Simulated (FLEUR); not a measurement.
# HfS2 (P-3m1) in FLEUR: a series of runs, part 2 of 2

FLEUR MaX-R8.1 (patched build s14). Earlier steps stand in the parts before.

## (3) Equation of state, PBE, 21.77 Å³/atom (volume scaled by 0.94)

Changes to inp.xml since step 2:

```diff
@@ -24,3 +24,3 @@
       <xi:include xmlns:xi="http://www.w3.org/2001/XInclude" href="sym.xml"> </xi:include>
-      <bulkLattice scale="1.0">
+      <bulkLattice scale="0.9795861087">
          <bravaisMatrix>
@@ -34,3 +34,3 @@
       <species name="Hafnium (Hf)" element="Hf" atomicNumber="72">
-         <mtSphere radius="2.59" gridPoints="857" logIncrement="0.016"/>
+         <mtSphere radius="2.52" gridPoints="857" logIncrement="0.016"/>
          <atomicCutoffs lmax="7" lnonsphr="5"/>
@@ -49,3 +49,3 @@
       <species name="Sulfur (S)" element="S" atomicNumber="16">
-         <mtSphere radius="1.85" gridPoints="613" logIncrement="0.019"/>
+         <mtSphere radius="1.8" gridPoints="613" logIncrement="0.019"/>
          <atomicCutoffs lmax="5" lnonsphr="3"/>
```

Potentials or basis: all-electron, FLAPW.

The run is started by

```bash
inpgen -f crystal.txt -profile fast
# inp.xml edited to the form shown
fleur
```

Wall time 42 s (1 thread of Intel Xeon 6975P-C (Granite Rapids), shared host); peak memory 0.09 GiB.

The run converged. Its results:

- Free energy: -432562.9721 eV
- Band gap on the k mesh: 1.12 eV, indirect (least direct gap 1.88 eV)
- Valence electrons inside the program's atomic spheres: Hf 23.78; S 3.27 (radii Hf 2.52, S 1.8 bohr)

Caveat: the plane-wave cutoff is short for the semicore states, which can make moduli rough; spin-orbit coupling is left out, which moves the levels of the heavy elements; an odd mesh through Γ misses points on the zone boundary, where band edges often lie; this functional lacks dispersion, which binds the layers, so the pressure and a relaxed spacing across them are unreliable.

## (4) Equation of state, PBE, 22.23 Å³/atom (volume scaled by 0.96)

Changes to inp.xml since step 3:

```diff
@@ -24,3 +24,3 @@
       <xi:include xmlns:xi="http://www.w3.org/2001/XInclude" href="sym.xml"> </xi:include>
-      <bulkLattice scale="0.9795861087">
+      <bulkLattice scale="0.9864848297">
          <bravaisMatrix>
```

The run is started by

```bash
inpgen -f crystal.txt -profile fast
# inp.xml edited to the form shown
fleur
```

Wall time 42 s (1 thread of Intel Xeon 6975P-C (Granite Rapids), shared host); peak memory 0.09 GiB.

Results (log left out):

* Free energy: -432563.0427 eV
* Band gap on the k mesh: 1.15 eV, indirect (least direct gap 1.89 eV)
* Valence electrons inside the program's atomic spheres: Hf 23.73; S 3.26 (radii Hf 2.52, S 1.8 bohr)

Caveat: the plane-wave cutoff is short for the semicore states, which can make moduli rough; spin-orbit coupling is left out, which moves the levels of the heavy elements; an odd mesh through Γ misses points on the zone boundary, where band edges often lie; this functional lacks dispersion, which binds the layers, so the pressure and a relaxed spacing across them are unreliable.

## (5) Equation of state, PBE, 23.16 Å³/atom

Changes to inp.xml since step 4:

```diff
@@ -24,3 +24,3 @@
       <xi:include xmlns:xi="http://www.w3.org/2001/XInclude" href="sym.xml"> </xi:include>
-      <bulkLattice scale="0.9864848297">
+      <bulkLattice scale="1.0000000000">
          <bravaisMatrix>
```

The run is started by

```bash
inpgen -f crystal.txt -profile fast
# inp.xml edited to the form shown
fleur
```

Wall time 49 s (1 thread of Intel Xeon 6975P-C (Granite Rapids), shared host); peak memory 0.09 GiB.

It converged, with:

| Item | Value |
| --- | --- |
| Free energy | -432563.1217 eV |
| Band gap on the k mesh | 1.20 eV, indirect (least direct gap 1.92 eV) |
| Valence electrons inside the program's atomic spheres | Hf 23.65; S 3.24 (radii Hf 2.52, S 1.8 bohr) |

Caveat: the plane-wave cutoff is short for the semicore states, which can make moduli rough; spin-orbit coupling is left out, which moves the levels of the heavy elements; an odd mesh through Γ misses points on the zone boundary, where band edges often lie; this functional lacks dispersion, which binds the layers, so the pressure and a relaxed spacing across them are unreliable.

## (6) Equation of state, PBE, 24.08 Å³/atom (volume scaled by 1.04)

Changes to inp.xml since step 5:

```diff
@@ -24,3 +24,3 @@
       <xi:include xmlns:xi="http://www.w3.org/2001/XInclude" href="sym.xml"> </xi:include>
-      <bulkLattice scale="1.0000000000">
+      <bulkLattice scale="1.0131594038">
          <bravaisMatrix>
```

Potentials or basis: all-electron, FLAPW.

The run is started by

```bash
inpgen -f crystal.txt -profile fast
# inp.xml edited to the form shown
fleur
```

It took 54 s on 1 thread of Intel Xeon 6975P-C (Granite Rapids), shared host; peak memory 0.1 GiB.

The run converged. Its results:

| Quantity | Value |
| --- | --- |
| Free energy | -432563.1304 eV |
| Band gap on the k mesh | 1.24 eV, indirect (least direct gap 1.93 eV) |
| Valence electrons inside the program's atomic spheres | Hf 23.58; S 3.22 (radii Hf 2.52, S 1.8 bohr) |

Caveat: the plane-wave cutoff is short for the semicore states, which can make moduli rough; spin-orbit coupling is left out, which moves the levels of the heavy elements; an odd mesh through Γ misses points on the zone boundary, where band edges often lie; this functional lacks dispersion, which binds the layers, so the pressure and a relaxed spacing across them are unreliable.

## (7) Equation of state, PBE, 24.55 Å³/atom (volume scaled by 1.06)

Changes to inp.xml since step 6:

```diff
@@ -24,3 +24,3 @@
       <xi:include xmlns:xi="http://www.w3.org/2001/XInclude" href="sym.xml"> </xi:include>
-      <bulkLattice scale="1.0131594038">
+      <bulkLattice scale="1.0196128224">
          <bravaisMatrix>
```

The run is started by

```bash
inpgen -f crystal.txt -profile fast
# inp.xml edited to the form shown
fleur
```

It took 56 s on 1 thread of Intel Xeon 6975P-C (Granite Rapids), shared host; peak memory 0.1 GiB.

The run converged. Its results:

| Quantity | Value |
| --- | --- |
| Free energy | -432563.1126 eV |
| Band gap on the k mesh | 1.25 eV, indirect (least direct gap 1.93 eV) |
| Valence electrons inside the program's atomic spheres | Hf 23.54; S 3.21 (radii Hf 2.52, S 1.8 bohr) |

Caveat: the plane-wave cutoff is short for the semicore states, which can make moduli rough; spin-orbit coupling is left out, which moves the levels of the heavy elements; an odd mesh through Γ misses points on the zone boundary, where band edges often lie; this functional lacks dispersion, which binds the layers, so the pressure and a relaxed spacing across them are unreliable.

## (8) Equation of state, PBE

Potentials or basis: all-electron, FLAPW.

No new run: the results of the series are fitted here.

What came out:

```yaml
Equilibrium_volume: 23.74 Å³/atom
Bulk_modulus_at_fixed_shape_and_positions: 91 GPa
```

Energy against volume, from the lowest point:
```
volume (Å³/atom)  energy (meV/atom)
          21.768              52.76
          22.231              29.24
          23.157               2.92
          24.084               0.00
          24.547               5.95
```

Caveat: small basis for a fit; the plane-wave cutoff is short for the semicore states, which can make moduli rough; the cell was scaled at fixed shape and fractional positions, which overstates the stiffness of a crystal with free parameters, most of all of layers and chains; this functional lacks dispersion, which binds the layers, so the pressure and a relaxed spacing across them are unreliable. Spin-orbit coupling is left out, which matters for the levels of Hf.

## (9) How close it comes

Step 2. Measured gap of HfS2: 1.96 eV (indirect; quoted in “Stress-Tuned Optical Transitions in Layered 1T-MX2 (M= Hf, Zr, Sn; X= S, Se) Crystals”, 2022, arxiv:2210.12074). This calculation gives 1.17 eV (-0.79 eV). Spin-orbit coupling on Hf is left out. The value is that of PBE, without temperature or zero-point motion. Semilocal functionals fall short of measured gaps as a rule. The cell is a database's relaxed one, not the measured one, which moves gaps too.
